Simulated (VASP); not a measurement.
Crystal: LuSb.

```
Lu Sb
1.0
     0.00000    3.00067    3.00067
     3.00067    0.00000    3.00067
     3.00067    3.00067    0.00000
Lu Sb
1 1
Cartesian
  3.0007 3.0007 0.0000
  3.0007 3.0007 3.0007
```

The cell is a database's computed one.

Base run:

```yaml
Program: VASP 6.6.1
Functional: LDA
Potentials_or_basis: VASP PAW PBE potentials, release 64 (Lu, Sb)
Cutoff: 520 eV
k_mesh: 10 × 10 × 10
Occupations: methfessel-paxton, width 0.1 eV
Spin: no spin polarisation
```

Its results: pressure -2.0 GPa.

**Question.** The run is repeated on the same cell with these changes: functional from LDA to PBE. What comes out?

**Answer.** Pressure 3.2 GPa.

PBE binds less tightly than LDA, so the same cell stands under more pressure.

Caveats: the PAW data sets were made with another functional, which shifts forces and pressure a little (some runs).

Wall time of the runs with 2 atoms in the input: LDA band structure, 45 s; PBE band structure, 48 s. They ran on 4 MPI ranks of AMD EPYC 9R45 (Zen 5). Launch command: `mpirun -np 4 vasp_std > vasp.out`. This isn't a like-for-like benchmark. The hosts were shared with other jobs.
